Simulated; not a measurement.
# CuO (Tenorite) under changes of volume

One of the cells (10.163 Å³/atom); the others are scaled copies at fixed shape and fractional positions:

```xyz
4
Lattice="2.3447 -1.7134 0.0000 2.3447 1.7134 0.0000 -0.8606 0.0000 5.0594" Properties=species:S:1:pos:R:3 pbc="T T T"
Cu    0.7420   -0.8457    2.5297
Cu    1.1723    0.8457    0.0000
O     1.6421    0.2841    3.8133
O     2.0724   -0.2841    1.2836
```

```yaml
Program: an electronic-structure code
Functional: r2SCAN
Potentials_or_basis: built-in PAW
Cutoff: "500 eV (not typed: the program's choice for these potentials)"
k_mesh: 10 × 10 × 5
Occupations: fermi-dirac, width 0.05 eV
Spin: no spin polarisation
```

| volume (Å³/atom) | energy over the lowest point (meV/atom) | pressure (GPa) | largest force (eV/Å) |
| --- | --- | --- | --- |
| 9.553 | ? | ? | ? |
| 9.756 | 6.47 | 6.8 | 0.864 |
| 9.959 | 0.67 | 2.5 | 0.797 |
| 10.163 | 0.00 | -1.3 | 0.735 |
| 10.366 | 3.90 | -4.7 | 0.721 |
| 10.569 | 11.87 | -7.8 | 0.715 |
| 10.772 | 23.50 | -10.5 | 0.715 |

**Question.** What does the run at 9.553 Å³/atom give?

**Answer.** Energy over the lowest point 17.99 meV/atom; pressure 11.5 GPa; largest force 0.935 eV/Å.

Worked out: A Birch-Murnaghan fit of order 3 (a polynomial in V^(-2/3)) to the other rows has its minimum at 10.09 Å³/atom with B0 = V·E''(V) = 186 GPa and B' = 4.6 at fixed shape and positions, which overstates the stiffness. It gives 17.98 meV/atom at 9.553 Å³/atom, against the run's 17.99, and -dE/dV = 11.5 GPa, against 11.5.

Energies are extrapolated to zero smearing.

Caveats: the run has no spin polarisation; the PAW data sets come from PBE, with cores solved anew for the run's functional, which leaves a small shift of forces and pressure.

Time and hardware: 7 timed runs behind this (r2SCAN single point; inputs of 4 atoms) took 14 to 20 s of wall time each (median 16 s), on 2 threads of Arm Neoverse V2. Launch command: `dft run input.yaml --threads 2 --pin off --max-ram 5632MiB --backend cpu --events-out ev --progress --plain --runs-dir out`. The hosts were shared, so the times are rough. The program was a development build.
